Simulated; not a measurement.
The system is RbAu.

```xyz
2
Lattice="4.0980 0.0000 0.0000 0.0000 4.0980 0.0000 0.0000 0.0000 4.0980" Properties=species:S:1:pos:R:3 pbc="T T T"
Au    0.0000    0.0000    0.0000
Rb    2.0490    2.0490    2.0490
```

* Program: an electronic-structure code
* Task: single point
* Functional: PBE
* Potentials or basis: built-in PAW
* Cutoff: 420 eV (not typed: the program's choice for these potentials)
* k mesh: 7 × 7 × 7
* Occupations: fermi-dirac, width 0.05 eV
* Spin: no spin polarisation

On this cell: pressure 1.0 GPa; largest force zero by symmetry; band gap on the k mesh 1.10 eV, indirect (least direct gap 2.34 eV).

The same run follows on a disturbed copy (atoms moved at random, drawn with an rms of 0.05 Å):

```
CELL_PARAMETERS angstrom
4.09800 0.00000 0.00000
0.00000 4.09800 0.00000
0.00000 0.00000 4.09800
ATOMIC_POSITIONS crystal
Au 0.00046 0.00091 0.99898
Rb 0.49889 0.50200 0.49060
```

What does the disturbed cell give?

The energy moves by +0.3 meV/atom; pressure 1.0 GPa; largest force 0.039 eV/Å; band gap on the k mesh 1.10 eV, indirect (least direct gap 2.34 eV).

Forces on the atoms (eV/Å):
```
Au  -0.007  0.005 -0.038
Rb   0.007 -0.005  0.038
```

Caveats: odd divisions of the mesh miss points on the zone boundary, where band edges often lie, so the gap on the mesh can be too wide; spin-orbit coupling is left out, which moves the levels of the heavy elements.

A k mesh can miss the band edges.

Of two timed runs behind this (PBE single point; inputs of 2 atoms), the shorter needed 2 s of wall time and the longer 11 s, on 2 threads of Intel Xeon at 2.7 GHz. Launch command: `dft run input.yaml --threads 2 --pin off --max-ram 5120MiB --backend cpu --events-out ev --progress --plain --runs-dir out`. The hosts were shared, so the times are rough. The program was a development build.
